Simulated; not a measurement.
Set up this calculation, as the native input.

* Task: band structure
* Functional: RPBE
* Potentials or basis: built-in PAW
* Cutoff: 420 eV (not typed: the program's choice for these potentials)
* k mesh: 9 × 9 × 5
* Occupations: methfessel-paxton, width 0.1 eV
* Spin: no spin polarisation
* Hubbard terms: Ti d U = 4 eV
* Hubbard projectors: all-electron-atomic
* Path: [["X", "G", "Y"], ["L", "G", "Z"], ["N", "G", "M"], ["R", "G"]]
* Points for each segment of the path: 14
* Double counting: fll (the default)

Crystal: TiS2.

```
CELL_PARAMETERS angstrom
3.42755 0.02413 0.01162
-1.69288 2.93396 -0.01686
0.01940 -0.02129 5.68664
ATOMIC_POSITIONS crystal
Ti 0.00000 0.00000 0.00000
S 0.66667 0.33333 0.75000
S 0.33333 0.66667 0.25000
```

The cell isn't the ideal one: cell strained at random at fixed volume.

One way to write it, as run:

input.yaml

```yaml
crystal:
  lattice:
    - [3.427549, 0.024129, 0.011625]
    - [-1.692878, 2.933958, -0.01686]
    - [0.019404, -0.021293, 5.686639]
  atoms:
    - { symbol: Ti, position: [0.0, 0.0, 0.0] }
    - { symbol: S, position: [0.6666666667, 0.3333333333, 0.75] }
    - { symbol: S, position: [0.3333333333, 0.6666666667, 0.25] }
hamiltonian:
  xc: rpbe
  pseudopotentials: { kind: paw }
  hubbard:
    sites: [{ species: Ti, l: d, u_eff: 4.0 }]
    projectors: all-electron-atomic
kpoints:
  mp_grid: { grid: [9, 9, 5] }
  band_path:
    path:
      - [[0.5, 0.0, 0.0], [0.0, 0.0, 0.0], [0.0, 0.0, 0.5]]
      - [[0.5, 0.0, 0.5], [0.0, 0.0, 0.0], [0.0, -0.5, 0.0]]
      - [[0.5, -0.5, 0.0], [0.0, 0.0, 0.0], [0.0, -0.5, 0.5]]
      - [[0.5, -0.5, 0.5], [0.0, 0.0, 0.0]]
    npoints: 14
scf:
  occupations: { method: methfessel_paxton, width: 0.1 }
  n_extra_bands: 7
output:
  forces: true
  stress: true
  eigenvalues: true
  fatbands: false
```

Potentials or basis: built-in PAW.

Command:

```sh
$ dft run input.yaml --threads 2 --pin off --max-ram 5120MiB --backend cpu --events-out ev --progress --plain --runs-dir out
```

It gave:

```yaml
Pressure: 8.2 GPa
Largest_force: 0.224 eV/Å
Band_gap_on_the_k_mesh: 0.54 eV, indirect (least direct gap 0.89 eV)
Band_gap_along_the_path: 0.52 eV, indirect (least direct gap 0.89 eV)
```

Caveat: the PAW data sets come from PBE, with cores solved anew for the run's functional, which leaves a small shift of forces and pressure.

Run time: 9.8 s on 2 threads of Intel(R) Xeon(R) Platinum 8375C CPU @ 2.90GHz (Ice Lake), on a shared host, peak memory 0.63 GiB.
